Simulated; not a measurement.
## Au: equation of state with LDA

The system is Au.

```xyz
2
Lattice="2.9000 0.0000 0.0000 -1.4500 2.5115 0.0000 0.0000 0.0000 4.8800" Properties=species:S:1:pos:R:3 pbc="T T T"
Au    1.4500    0.8372    1.2200
Au    0.0000    1.6743    3.6600
```

This isn't the form of Au at room conditions, which is fcc.

* Program: an electronic-structure code
* Task: equation of state
* Functional: LDA
* Potentials or basis: built-in PAW
* Cutoff: 420 eV
* Density cutoff: 1680 eV
* k mesh: 11 × 11 × 6
* Occupations: fermi-dirac, width 0.05 eV
* Spin: no spin polarisation

```
Equilibrium volume                        : 16.59 Å³/atom (rough: see the caveat)
Bulk modulus at fixed shape and positions : 190 GPa (rough)
```

Energy against volume, from the lowest point:
```tsv
volume (Å³/atom)	energy (meV/atom)
16.705	0.00
17.060	6.98
17.416	21.46
17.771	42.44
18.127	69.07
18.482	100.55
18.837	136.21
```

All runs of the series together: 48 s on 2 threads of Intel(R) Xeon(R) Processor @ 2.50GHz (Skylake/Cascade Lake), on a shared host.

Caveat: the minimum lies near or beyond the end of the volumes run; the cell was scaled at fixed shape and fractional positions, which overstates the stiffness of a crystal with free parameters, most of all of layers and chains. Spin-orbit coupling is left out, which matters for the levels of Au.
